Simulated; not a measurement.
ScS, 2 atoms in the cell. Symmetry: Fm-3m, No. 225, cubic system. The conventional cell has a = 5.166 Å, b = 5.166 Å, c = 5.166 Å, α = 90.00°, β = 90.00°, γ = 90.00°. Around Sc (site symmetry m-3m) lie 6 S at 2.58 Å. S (site symmetry m-3m) has 6 Sc at 2.58 Å as nearest neighbours. 

| Quantity | Value |
| --- | --- |
| Program | unnamed code |
| Task | band structure |
| Functional | LDA |
| Potentials or basis | all-electron LAPW, scalar-relativistic |
| Cutoff | 221 eV (chosen from the basis error) |
| Basis error allowed | 0.001 eV/atom |
| k mesh | 9 × 9 × 9 |
| Occupations | fermi-dirac, width 0.05 eV |
| Spin | no spin polarisation |

Potentials or basis: all-electron LAPW, scalar-relativistic.

Command:

```sh
$ dft run input.yaml --threads 1 --pin off --max-ram 3072MiB --backend cpu --events-out ev --progress --plain --runs-dir out
```

Hardware: 1 thread of Arm Neoverse V1, with other jobs on the host.

Problem. How long does it take, and how much memory?

Solution. It took 8.7 s on 1 thread of Arm Neoverse V1, with other jobs on the host, peak memory 0.27 GiB. Counts: scf iterations 8, plane waves 259, k points 35, bands 17.
